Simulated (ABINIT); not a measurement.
Crystal: InRh.

```
In Rh
1.0
     3.19600    0.00000    0.00000
     0.00000    3.19600    0.00000
     0.00000    0.00000    3.19600
In Rh
1 1
Cartesian
  1.5980 1.5980 1.5980
  0.0000 0.0000 0.0000
```

Base run:

```yaml
Program: ABINIT 10.8.3 (patched build)
Functional: BLYP
Potentials_or_basis: JTH PAW PBE v2.0
Cutoff: 707 eV
k_mesh: 8 × 8 × 8
Occupations: fermi-dirac, width 0.05 eV
Spin: no spin polarisation
```

Its results: band gap on the k mesh none (metal or under the smearing width); pressure 14.7 GPa.

After a change of settings the same cell gave: band gap on the k mesh none (metal or under the smearing width); pressure -1.6 GPa. Which change was it?
A. functional from BLYP to LDA
B. functional from BLYP to SCAN
C. functional from BLYP to r2SCAN
D. functional from BLYP to PBEsol

D.

PBEsol binds more tightly than BLYP, so the same cell stands under less pressure.

Caveats: the PAW data sets were made with another functional, which shifts forces and pressure a little; spin-orbit coupling is left out, which moves the levels of the heavy elements.

Timing: 6 timed runs behind this (inputs of 2 atoms) needed 62 s to 3.6 min of wall time each (median 69 s), on one thread of Arm Neoverse V1. Of these: LDA band structure, 62 s; SCAN band structure, 3.6 min. The times give a sense of scale, and aren't a controlled comparison. The hosts were shared with other jobs.
